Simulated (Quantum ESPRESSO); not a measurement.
A run of Quantum ESPRESSO 7.5:

Contents of pw.in:

```
&CONTROL
  calculation = 'scf'
  prefix = 'pwscf'
  outdir = './tmp'
  pseudo_dir = './pseudo'
  tprnfor = .true.
  tstress = .true.
  disk_io = 'nowf'
/
&SYSTEM
  ibrav = 0
  nat = 2
  ntyp = 2
  ecutwfc = 60
  ecutrho = 440
  nbnd = 20
  occupations = 'smearing'
  smearing = 'fd'
  degauss = 0.00367493
/
&ELECTRONS
  conv_thr = 4d-10
  electron_maxstep = 120
  mixing_beta = 0.5
/
ATOMIC_SPECIES
Hg   200.5920 Hg_ONCV_PBE-1.0.oncvpsp.upf
S     32.0600 s_pbe_v1.4.uspp.F.UPF
CELL_PARAMETERS angstrom
   0.0000000000    2.9258500000    2.9258500000
   2.9258500000    0.0000000000    2.9258500000
   2.9258500000    2.9258500000    0.0000000000
ATOMIC_POSITIONS crystal
Hg     0.0055540000   -0.0006570000   -0.0086660000
S      0.7450420000    0.7464670000    0.7603570000
K_POINTS automatic
8 8 8 0 0 0
```

Potentials or basis: SSSP 1.3 efficiency PBE.

Command:

```console
$ OMP_NUM_THREADS=1 pw.x -in pw.in > pw.out
```

Hardware: 1 thread of Intel(R) Xeon(R) Platinum 8375C CPU @ 2.90GHz (Ice Lake), with other jobs on the host.

Q: How long does it take, and how much memory?

A: Run time: 7.3 min on 1 thread of Intel(R) Xeon(R) Platinum 8375C CPU @ 2.90GHz (Ice Lake), with other jobs on the host, peak memory 0.47 GiB. Counts: scf iterations 10, bands 20, k points 260, g dense 52393.
